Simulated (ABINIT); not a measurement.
# SnS2 (Berndtite-2T) (P-3m1) in ABINIT: notebook

Aim: see how the results for SnS2 (Berndtite-2T) move with the level of theory and the settings. Levels: PBE, PBE0. Tasks: single point.

All numbers are computed with ABINIT 10.8.3 (patched build); they aren't measurements. Logs are shortened: lines on timing, memory, paths and dates and some standing lists are left out, and cuts for length are marked. The log counts tension as positive stress, the text compression.

## Step 1: The crystal as given

It takes space group P-3m1 (No. 164, trigonal). The conventional cell has a = 3.639 Å, b = 3.639 Å, c = 5.868 Å, α = 90.00°, β = 90.00°, γ = 120.00°. Sn (site symmetry -3m) has 6 S at 2.56 Å as nearest neighbours. S (site symmetry 3m) has 3 Sn at 2.56 Å as nearest neighbours.

## Step 2: Single point, PBE

Contents of run.abi:

```
# Pseudopotentials
pp_dirpath "./"
pseudos "50_Sn_14_2.5_3.0_pbe_n_v1.0.psp8, 16_S_6_1.8_1.9_pbe_n_v1.0.psp8"

# Structure
acell 3.639 3.639 5.868 Angstrom
rprim
     1.0000000000     0.0000000000     0.0000000000
    -0.5000000000     0.8660254038     0.0000000000
     0.0000000000     0.0000000000     1.0000000000
ntypat 2
znucl 50 16
natom 3
typat 1 2 2
xcart
     0.0000000000     0.0000000000     0.0000000000
     3.4383566841     1.9851361568     8.3166846745
    -0.0000000003     3.9702723141     2.7722282248

# Plane-wave basis
ecut 18.0

# k points
kptopt 1
ngkpt 6 6 4
nshiftk 1
shiftk 0.0 0.0 0.0

# Exchange and correlation
ixc 11

# Bands and occupations
nband 15
occopt 1

# SCF cycle
nstep 100
tolvrs 1.0e-10
diemac 6.0

# Output
iomode 3
prtwf 0
prtden 0
prteig 0
prtebands 0
enunit 1
prtvol 2
```

Potentials or basis: SPMS NC PBE v1.0.

Launch:

```
> mpirun --bind-to none -np 8 abinit run.abi > log 2>&1
```

run.abo:

```text
.Version 10.8.3 of ABINIT
 Symmetries : space group P-3 m 1 (#164); Bravais hP (primitive hexag.)
================================================================================
 Values of the parameters that define the memory need of the present run
     intxc =       0    ionmov =       0      iscf =       7    lmnmax =       6
     lnmax =       6     mgfft =      45  mpssoang =       3    mqgrid =    3001
     natom =       3  nloc_mem =       1    nspden =       1   nspinor =       1
    nsppol =       1      nsym =      12    n1xccc =    2501    ntypat =       2
    occopt =       1   xclevel =       2
       mpw =        1689          nfft =       40500          nkpt =          24
================================================================================
================================================================================

--------------------------------------------------------------------------------
------------- Echo of variables that govern the present computation ------------
--------------------------------------------------------------------------------
 -outvars: echo values of preprocessed input variables --------
            acell      6.8767133722E+00  6.8767133722E+00  1.1088912907E+01 Bohr
              amu      1.18710000E+02  3.20660000E+01
           diemac      6.00000000E+00
             ecut      1.80000000E+01 Hartree
           enunit           1
              ixc          11
         kptrlatt        6    0    0      0    6    0      0    0    4
          kptrlen      4.12602802E+01
            natom           3
            nband          15
            ngfft          30      30      45
             nkpt          24
            nstep         100
             nsym          12
           ntypat           2
           prtden           0
        prtebands           0
           prteig           0
           prtvol           2
            prtwf           0
            rprim      1.0000000000E+00  0.0000000000E+00  0.0000000000E+00
                      -5.0000000000E-01  8.6602540380E-01  0.0000000000E+00
                       0.0000000000E+00  0.0000000000E+00  1.0000000000E+00
          spgroup         164
           tolvrs      1.00000000E-10
            typat      1  2  2
           xangst      0.0000000000E+00  0.0000000000E+00  0.0000000000E+00
                       1.8195000000E+00  1.0504888148E+00  4.4009999990E+00
                      -6.7335026444E-17  2.1009776296E+00  1.4670000010E+00
            xcart      0.0000000000E+00  0.0000000000E+00  0.0000000000E+00
                       3.4383566861E+00  1.9851361583E+00  8.3166846783E+00
                      -1.2724475866E-16  3.9702723166E+00  2.7722282286E+00
             xred      0.0000000000E+00  0.0000000000E+00  0.0000000000E+00
[... 225 lines left out ...]
 -16.98060  -16.88853  -16.88747  -16.84266  -16.83718   -8.51057   -6.99939   -1.98845
   0.22154    1.48558    1.95666    3.73517    3.99260    6.31232    8.92306
 kpt#   4, nband= 15, wtk=  0.02083, kpt=  0.5000  0.0000  0.0000 (reduced coord)
 -17.00127  -16.89707  -16.88483  -16.82771  -16.82257   -7.72464   -7.05675   -2.69608
  -0.19898    1.45004    1.63546    3.16250    3.91028    5.90268    8.70135
 kpt#   5, nband= 15, wtk=  0.04167, kpt=  0.1667  0.1667  0.0000 (reduced coord)
 -16.95955  -16.90243  -16.87746  -16.86026  -16.83822   -8.77491   -7.06736   -1.67569
   0.87237    0.89293    2.91222    3.03827    4.06188    6.97051    9.94896
 kpt#   6, nband= 15, wtk=  0.08333, kpt=  0.3333  0.1667  0.0000 (reduced coord)
 -16.97824  -16.90267  -16.88485  -16.84547  -16.82370   -7.82550   -6.93206   -2.62360
[... 40 lines left out ...]
 kpt#  20, nband= 15, wtk=  0.04167, kpt=  0.3333  0.0000  0.5000 (reduced coord)
 -16.98084  -16.88867  -16.88752  -16.84271  -16.83688   -8.35899   -7.23388   -1.99488
   0.12553    2.11438    2.41314    3.14940    3.68005    6.08605    9.20362
 kpt#  21, nband= 15, wtk=  0.02083, kpt=  0.5000  0.0000  0.5000 (reduced coord)
 -17.00162  -16.89731  -16.88503  -16.82787  -16.82233   -7.62189   -7.12797   -2.86262
  -0.65538    1.79861    2.38771    3.46623    3.55550    5.67907    8.92331
 kpt#  22, nband= 15, wtk=  0.04167, kpt=  0.1667  0.1667  0.5000 (reduced coord)
 -16.95982  -16.90241  -16.87769  -16.86014  -16.83799   -8.61514   -7.34777   -1.51812
   0.76617    1.57325    2.45083    3.34967    3.44812    6.95291    9.57427
 kpt#  23, nband= 15, wtk=  0.08333, kpt=  0.3333  0.1667  0.5000 (reduced coord)
 -16.97855  -16.90278  -16.88500  -16.84547  -16.82350   -7.71061   -7.04640   -2.65524
  -0.27009    0.86277    1.70940    3.57317    3.74843    6.64629    9.46844
 kpt#  24, nband= 15, wtk=  0.01389, kpt=  0.3333  0.3333  0.5000 (reduced coord)
 -16.94236  -16.94236  -16.86134  -16.86134  -16.82744   -7.13138   -7.13138   -2.95771
   0.09889    0.09889    0.58896    3.85840    3.85840    7.24995    9.58432
 Total charge density [el/Bohr^3]
)     Maximum=    7.1795E-01  at reduced coord.    0.9000    0.9000    0.9333
)Next maximum=    7.1795E-01  at reduced coord.    0.0000    0.9000    0.9333
)     Minimum=    1.3388E-03  at reduced coord.    0.0000    0.0000    0.4889
)Next minimum=    1.3388E-03  at reduced coord.    0.0000    0.0000    0.5111
   Integrated=    2.6000E+01

--- !EnergyTerms
iteration_state     : {dtset: 1, }
comment             : Components of total free energy in Hartree
kinetic             :  4.15593469356193E+01
hartree             :  2.31881980099860E+01
xc                  : -2.41323744569111E+01
Ewald energy        : -5.87863436710174E+01
psp_core            :  2.94779908221679E+00
local_psp           : -6.84625747317252E+01
non_local_psp       : -8.93775302041623E+00
total_energy        : -9.26237018522480E+01
total_energy_eV     : -2.52041932663410E+03
band_energy         : -6.66735479094863E+00
...

 Cartesian components of stress tensor (hartree/bohr^3)
  sigma(1 1)= -1.42457784E-04  sigma(3 2)=  0.00000000E+00
  sigma(2 2)= -1.42457785E-04  sigma(3 1)=  0.00000000E+00
  sigma(3 3)= -1.25275802E-04  sigma(2 1)=  0.00000000E+00

-Cartesian components of stress tensor (GPa)         [Pressure=  4.0227E+00 GPa]
- sigma(1 1)= -4.19125272E+00  sigma(3 2)=  0.00000000E+00
- sigma(2 2)= -4.19125273E+00  sigma(3 1)=  0.00000000E+00
- sigma(3 3)= -3.68574134E+00  sigma(2 1)=  0.00000000E+00

== END DATASET(S) ==============================================================
================================================================================

 -outvars: echo values of variables after computation  --------
            acell      6.8767133722E+00  6.8767133722E+00  1.1088912907E+01 Bohr
           etotal     -9.2623701852E+01
            fcart      3.6545590976E-28  9.0426886232E-29 -0.0000000000E+00
                      -2.6103993555E-28  2.7128065870E-28 -5.0930444126E-03
                      -1.0441597422E-28 -3.6170754493E-28  5.0930444126E-03
            rprim      1.0000000000E+00  0.0000000000E+00  0.0000000000E+00
                      -5.0000000000E-01  8.6602540380E-01  0.0000000000E+00
                       0.0000000000E+00  0.0000000000E+00  1.0000000000E+00
           strten     -1.4245778444E-04 -1.4245778467E-04 -1.2527580183E-04
                       0.0000000000E+00  0.0000000000E+00  0.0000000000E+00
           xangst      0.0000000000E+00  0.0000000000E+00  0.0000000000E+00
                       1.8195000000E+00  1.0504888148E+00  4.4009999990E+00
                      -6.7335026444E-17  2.1009776296E+00  1.4670000010E+00
             xred      0.0000000000E+00  0.0000000000E+00  0.0000000000E+00
                       6.6666666667E-01  3.3333333333E-01  7.4999999983E-01
                       3.3333333333E-01  6.6666666667E-01  2.5000000017E-01
 Calculation completed.
```

It took 3.5 s on 8 MPI ranks of Arm Neoverse V1, shared host; peak memory 0.48 GiB.

What came out:

```yaml
Free_energy: -2520.4193 eV
Pressure: 4.0 GPa
Largest_force: 0.262 eV/Å
Band_gap_on_the_k_mesh: 1.42 eV, indirect (least direct gap 1.91 eV)
Valence_electrons_inside_the_program's_atomic_spheres: Sn 10.38; S 3.89
```

Forces in eV/Å, atoms in the order of the input:
```
Sn   0.000  0.000  0.000
S    0.000  0.000 -0.262
S    0.000  0.000  0.262
```

Stress tensor (GPa, compression positive):
```
4.19 0.00 0.00
0.00 4.19 0.00
0.00 0.00 3.69
```

Caveat: spin-orbit coupling is left out, which moves the levels of the heavy elements; this functional lacks dispersion, which binds the layers, so the pressure and a relaxed spacing across them are unreliable.

## Step 3: Single point, PBE0

run.abi, as its differences from that of step 2:

```diff
@@ -29,3 +29,3 @@
 # Exchange and correlation
-ixc 11
+ixc 41
 
@@ -36,5 +36,5 @@
 # SCF cycle
-nstep 100
-tolvrs 1.0e-10
+nstep 60
 diemac 6.0
+toldfe 1.0e-7
```

Potentials or basis: SPMS NC PBE v1.0.

Launch:

```
> mpirun --bind-to none -np 8 abinit run.abi > log 2>&1
```

run.abo:

```text
.Version 10.8.3 of ABINIT
 Symmetries : space group P-3 m 1 (#164); Bravais hP (primitive hexag.)
================================================================================
 Values of the parameters that define the memory need of the present run
     intxc =       0    ionmov =       0      iscf =       7    lmnmax =       6
     lnmax =       6     mgfft =      45  mpssoang =       3    mqgrid =    3001
     natom =       3  nloc_mem =       1    nspden =       1   nspinor =       1
    nsppol =       1      nsym =      12    n1xccc =    2501    ntypat =       2
    occopt =       1   xclevel =       2
       mpw =        1689          nfft =       40500          nkpt =          24
================================================================================
================================================================================

--------------------------------------------------------------------------------
------------- Echo of variables that govern the present computation ------------
--------------------------------------------------------------------------------
 -outvars: echo values of preprocessed input variables --------
            acell      6.8767133722E+00  6.8767133722E+00  1.1088912907E+01 Bohr
              amu      1.18710000E+02  3.20660000E+01
           diemac      6.00000000E+00
             ecut      1.80000000E+01 Hartree
           enunit           1
              ixc          41
         kptrlatt        6    0    0      0    6    0      0    0    4
          kptrlen      4.12602802E+01
            natom           3
[... 334 lines left out ...]
...

--- !EnergyTermsDC
iteration_state     : {dtset: 1, }
comment             : '"Double-counting" decomposition of free energy'
band_energy         : -8.07117920782190E+00
Ewald energy        : -5.87863436710174E+01
psp_core            :  2.94779908221679E+00
xc_dc               : -2.84006169382967E+01
total_energy_dc     : -9.23103407349192E+01
...

 Cartesian components of stress tensor (hartree/bohr^3)
  sigma(1 1)=  3.45109471E-06  sigma(3 2)=  0.00000000E+00
  sigma(2 2)=  3.45109447E-06  sigma(3 1)=  0.00000000E+00
  sigma(3 3)=  1.80069004E-05  sigma(2 1)=  0.00000000E+00

-Cartesian components of stress tensor (GPa)         [Pressure= -2.4428E-01 GPa]
- sigma(1 1)=  1.01534712E-01  sigma(3 2)=  0.00000000E+00
- sigma(2 2)=  1.01534705E-01  sigma(3 1)=  0.00000000E+00
- sigma(3 3)=  5.29781301E-01  sigma(2 1)=  0.00000000E+00

== END DATASET(S) ==============================================================
================================================================================

 -outvars: echo values of variables after computation  --------
            acell      6.8767133722E+00  6.8767133722E+00  1.1088912907E+01 Bohr
           etotal     -9.2310433230E+01
            fcart     -2.0883194844E-28 -1.2056918164E-28 -0.0000000000E+00
                       4.1766389687E-28  2.4113836329E-28  6.2860100921E-03
                      -2.0883194844E-28 -1.2056918164E-28 -6.2860100921E-03
            rprim      1.0000000000E+00  0.0000000000E+00  0.0000000000E+00
                      -5.0000000000E-01  8.6602540380E-01  0.0000000000E+00
                       0.0000000000E+00  0.0000000000E+00  1.0000000000E+00
           strten      3.4510947068E-06  3.4510944734E-06  1.8006900416E-05
                       0.0000000000E+00  0.0000000000E+00  0.0000000000E+00
           xangst      0.0000000000E+00  0.0000000000E+00  0.0000000000E+00
                       1.8195000000E+00  1.0504888148E+00  4.4009999990E+00
                      -6.7335026444E-17  2.1009776296E+00  1.4670000010E+00
             xred      0.0000000000E+00  0.0000000000E+00  0.0000000000E+00
                       6.6666666667E-01  3.3333333333E-01  7.4999999983E-01
                       3.3333333333E-01  6.6666666667E-01  2.5000000017E-01
 Calculation completed.
```

It took 23 min on 8 MPI ranks of Arm Neoverse V1, shared host; peak memory 0.96 GiB.

What came out:

- Free energy: -2511.8949 eV
- Pressure: -0.2 GPa
- Largest force: 0.323 eV/Å
- Band gap on the k mesh: 2.93 eV, indirect (least direct gap 3.31 eV)
- Valence electrons inside the program's atomic spheres: Sn 10.35; S 3.88

Forces in eV/Å, atoms in the order of the input:
```
Sn   0.000  0.000  0.000
S    0.000  0.000  0.323
S    0.000  0.000 -0.323
```

Stress tensor (GPa, compression positive):
```
-0.10  0.00  0.00
 0.00 -0.10  0.00
 0.00  0.00 -0.53
```

Caveat: the potentials were made for another functional, which shifts forces and pressure; spin-orbit coupling is left out, which moves the levels of the heavy elements; this functional lacks dispersion, which binds the layers, so the pressure and a relaxed spacing across them are unreliable. A k mesh can miss the band edges.
